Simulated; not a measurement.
TaP under changes of volume

One of the cells (15.756 Å³/atom); the others are scaled copies at fixed shape and fractional positions:

```
Ta P
1.0
    -1.66250    1.66250    5.70070
     1.66250   -1.66250    5.70070
     1.66250    1.66250   -5.70070
Ta P
2 2
Direct
  0.74958 0.74958 0.00000
  0.49958 0.99958 0.50000
  0.16642 0.16642 0.00000
  0.91642 0.41642 0.50000
```

The cell is a database's computed one.

| Quantity | Value |
| --- | --- |
| Program | unnamed code |
| Functional | PBE |
| Potentials or basis | built-in PAW |
| Cutoff | 420 eV (not typed: the program's choice for these potentials) |
| k mesh | 11 × 11 × 11 |
| Occupations | fermi-dirac, width 0.05 eV |
| Spin | no spin polarisation |

```csv
volume (Å³/atom),energy over the lowest point (meV/atom),pressure (GPa),largest force (eV/Å)
14.811,52.16,16.8,0.039
15.126,?,?,?
15.441,7.71,6.2,0.020
15.756,0.00,1.7,0.012
16.071,0.70,-2.3,0.005
16.386,8.98,-6.0,0.002
16.702,24.08,-9.3,0.008
```

Q: What does the run at 15.126 Å³/atom give?

A: Energy over the lowest point 24.75 meV/atom; pressure 11.2 GPa; largest force 0.029 eV/Å.

Worked out: A Birch-Murnaghan fit of order 3 (a polynomial in V^(-2/3)) to the other rows has its minimum at 15.88 Å³/atom with B0 = V·E''(V) = 206 GPa and B' = 4.3 at fixed shape and positions, which overstates the stiffness. It gives 24.74 meV/atom at 15.126 Å³/atom, against the run's 24.75, and -dE/dV = 11.2 GPa, against 11.2.

Energies are extrapolated to zero smearing.

Cost: 7 timed runs behind this (PBE single point; inputs of 4 atoms) needed 13 to 22 s of wall time each (median 17 s), on one thread of Intel Xeon at 2.3 GHz. Launch command: `dft run input.yaml --threads 1 --pin off --max-ram 3584MiB --backend cpu --events-out ev --progress --plain --runs-dir out`. The hosts were shared with other jobs. The program was a development build.
